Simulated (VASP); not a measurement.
# Settings for BeSe: relaxation of the atoms

BeSe, P1 (no. 1), 8 atoms in the cell. PBE, relaxation of the atoms; PAW potentials Se, Be (PBE set). VASP 6.6.1.

Wanted: energy within 1 meV/atom; two shortest distances of each atom within 0.01 Å.

POSCAR:
```
BeSe
1.0
    5.0700000000      0.0000000000      0.0000000000
    0.0000000000      5.0700000000      0.0000000000
    0.0000000000      0.0000000000      5.0700000000
Se Be
4 4
Direct
    0.7588140000      0.7556760000      0.7512220000
    0.2362840000      0.2568200000      0.7528060000
    0.2467540000      0.7523890000      0.2516880000
    0.7581110000      0.2448370000      0.2541770000
   -0.0059720000     -0.0077780000     -0.0098820000
    0.5122750000      0.4949910000     -0.0072900000
    0.4934070000     -0.0090660000      0.4968170000
    0.0003260000      0.5121320000      0.5104630000
```

The series start from Force threshold EDIFFG (eV/Å): -0.02; Electronic threshold EDIFF (eV): 1e-6; Relaxation method: conjugate gradient, POTIM 0.5; Mixing and least electronic steps: default. Each series keeps the choices made before it, and each single choice may use up half of a tolerance.

## Force threshold EDIFFG (eV/Å)

| Force threshold EDIFFG (eV/Å) | Energy less reference (meV/atom) | Two shortest distances of each atom, largest deviation (Å) | SCF iterations |
|---|---|---|---|
| -0.1 | 0.4 | 0.006 | 44 |
| -0.05 | 0.0 | 0.001 | 56 |
| -0.03 | 0.0 | 0.001 | 56 |
| -0.02 | 0.0 | 0.001 | 56 |
| -0.01 | 0.0 | 0.000 | 62 |
| -0.005 | 0.0 | 0.000 | 65 |
| -0.002 (reference) | 0.0 | 0.000 | 69 |

Chosen: -0.05, the loosest value from which every tighter one stays within half of the tolerance.

The chosen run and the next tighter one took the same steps, so the threshold itself isn't tested here.

## Electronic threshold EDIFF (eV)

| Electronic threshold EDIFF (eV) | Energy less reference (meV/atom) | Two shortest distances of each atom, largest deviation (Å) | SCF iterations |
|---|---|---|---|
| 0.001 | 0.0 | 0.001 | 30 |
| 0.0001 | 0.0 | 0.000 | 35 |
| 1e-5 | 0.0 | 0.000 | 43 |
| 1e-6 | 0.0 | 0.000 | 56 |
| 1e-7 (reference) | 0.0 | 0.000 | 66 |

Chosen: 0.001.

## Relaxation method

| Relaxation method | Energy less reference (meV/atom) | Two shortest distances of each atom, largest deviation (Å) | SCF iterations |
|---|---|---|---|
| conjugate gradient, POTIM 0.5 | 0.0 | 0.000 | 30 |
| conjugate gradient, POTIM 0.2 | 0.0 | 0.001 | 32 |
| conjugate gradient, POTIM 1.0 | 0.0 | 0.000 | 31 |
| quasi-Newton, POTIM 0.5 | 0.0 | 0.001 | 23 |
| quasi-Newton, POTIM 0.3, 10 steps kept | 0.0 | 0.001 | 24 |
| quasi-Newton, POTIM 0.5, at least 5 electronic steps | 0.0 | 0.001 | 34 |
| damped dynamics, POTIM 0.2, SMASS 0.4 | 0.0 | 0.002 | 45 |
| damped dynamics, POTIM 0.4, SMASS 0.8 | 0.0 | 0.001 | 29 |
| velocity quench, POTIM 0.1 | 0.1 | 0.001 | 28 |

Chosen: quasi-Newton, POTIM 0.5; it ran faster than the first row here, though the host's load varied.

## Mixing and least electronic steps

| Mixing and least electronic steps | Energy less reference (meV/atom) | Two shortest distances of each atom, largest deviation (Å) | SCF iterations |
|---|---|---|---|
| default | 0.0 | 0.000 | 23 |
| MAXMIX 40 | 0.0 | 0.000 | 21 |
| NELMIN 4 | 0.0 | 0.000 | 29 |
| NELMIN 4, MAXMIX 40 | 0.1 | 0.002 | 25 |
| ALGO Fast | 0.1 | 0.000 | 23 |

Chosen: default.

## All choices together

| Input | Energy less reference (meV/atom) | Two shortest distances of each atom, largest deviation (Å) |
|---|---|---|
| program defaults (naive) | 0.0 | 0.001 |
| chosen settings | 0.1 | 0.001 |
| reference settings throughout | 0.0 | 0.000 |

The tolerance is met.

## The input

INCAR:
```
PREC = Normal
ENCUT = 300
EDIFF = 0.001
ISMEAR = 0
SIGMA = 0.05
LREAL = False
LASPH = True
NELM = 100
ALGO = Normal
LWAVE = False
LCHARG = False
IBRION = 1
NSW = 150
ISIF = 2
EDIFFG = -0.05
POTIM = 0.5
KPAR = 4
```

KPOINTS:
```
k-points
0
Gamma
  3 3 3
```

Commands:
```
cat potpaw_PBE.64/Se/POTCAR potpaw_PBE.64/Be/POTCAR > POTCAR
mpirun -np 4 vasp_std > vasp.out
```

The naive input happens to agree within the tolerance here, in 25 s.

Limits: the start was distorted on purpose (atoms moved at random), so the space group given is the start's and not the crystal's.

The chosen input took VASP 6.6.1 12 s on 4 cores (AMD EPYC 9R45 (Zen 5)), a shared host.

## An input that fails: ionic step far too long

VASP's message: internal error in: us.F  at line: 1398 internal ERROR SETYLM_AUG: -1 35 1631 47 -2 34 34 If you are not a developer, you should not encounter this problem. Please submit a bug report.

Changes against the starting input:
```
- NELM = 100
- IBRION = 2
- NSW = 150
- POTIM = 0.5
+ NELM = 60
+ IBRION = 3
+ NSW = 30
+ POTIM = 5.0
+ SMASS = 0.4
```
